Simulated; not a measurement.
**YbAs under changes of volume**

One of the cells (23.125 Å³/atom); the others are scaled copies at fixed shape and fractional positions:

```xyz
2
Lattice="0.0000 2.8490 2.8490 2.8490 0.0000 2.8490 2.8490 2.8490 0.0000" Properties=species:S:1:pos:R:3 pbc="T T T"
Yb    0.0000    0.0000    0.0000
As    2.8490    2.8490    2.8490
```

- Program: an electronic-structure code
- Functional: PBE
- Potentials or basis: built-in PAW earlier set
- Cutoff: 820 eV (not typed: the program's choice for these potentials)
- k mesh: 8 × 8 × 8
- Occupations: fermi-dirac, width 0.05 eV
- Spin: collinear spin, ferromagnetic start
- Starting moments: [1.0, 0.0] μB

```tsv
volume (Å³/atom)	energy over the lowest point (meV/atom)	pressure (GPa)
21.737	67.90	8.8
22.200	45.26	7.0
22.662	?	?
23.125	14.88	3.7
23.587	6.22	2.4
24.050	1.38	1.1
24.512	0.00	0.0
```

Problem. What does the run at 22.662 Å³/atom give?

Solution. Energy over the lowest point 27.75 meV/atom; pressure 5.3 GPa.

Worked out: A Birch-Murnaghan fit of order 3 (a polynomial in V^(-2/3)) to the other rows has its minimum at 24.48 Å³/atom with B0 = V·E''(V) = 58 GPa and B' = 4.0. It gives 27.77 meV/atom at 22.662 Å³/atom, against the run's 27.75, and -dE/dV = 5.2 GPa, against 5.3.

Energies are extrapolated to zero smearing.

Caveats: without U or exact exchange the f levels are misplaced, which can close gaps and shift moments and volumes; the starting moments weren't kept.

Run times: 7 timed runs behind this (PBE single point; inputs of 2 atoms) took 7.1 to 11 s of wall time each (median 7.4 s), on 2 threads of AMD EPYC 7B13 (Zen 3). Launch command: `dft run input.yaml --threads 2 --pin off --max-ram 5120MiB --backend cpu --events-out ev --progress --plain --runs-dir out`. The hosts were shared, so the times are rough. The program was a development build.
